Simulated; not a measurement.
NbRh, 2 atoms in the cell. Symmetry: P4/mmm, No. 123, tetragonal system. The conventional cell has a = 2.842 Å, b = 2.842 Å, c = 3.809 Å, α = 90.00°, β = 90.00°, γ = 90.00°. Rh (site symmetry 4/mmm) is surrounded by 8 Nb at 2.77 Å and 4 Rh at 2.84 Å. Nb (site symmetry 4/mmm) has 8 Rh at 2.77 Å and 4 Nb at 2.84 Å as nearest neighbours. 

* Program: an electronic-structure code
* Task: relaxation of cell and atoms
* Functional: PBEsol
* Potentials or basis: built-in PAW
* Cutoff: 420 eV (not typed: the program's choice for these potentials)
* k mesh: 9 × 9 × 7
* Occupations: fermi-dirac, width 0.05 eV
* Spin: no spin polarisation

Potentials or basis: built-in PAW.

Run with:

```console
$ dft run input.yaml --threads 2 --pin off --max-ram 5632MiB --backend cpu --events-out ev --progress --plain --runs-dir out
```

Hardware: 2 threads of Arm Neoverse V1, with other jobs on the host.

Task: Estimate the wall time of this run.

Result: Wall time 7.5 s on 2 threads of Arm Neoverse V1, on a shared host, peak memory 0.33 GiB. Counts: scf iterations 40, plane waves 617, k points 60, bands 19, ion steps 6.
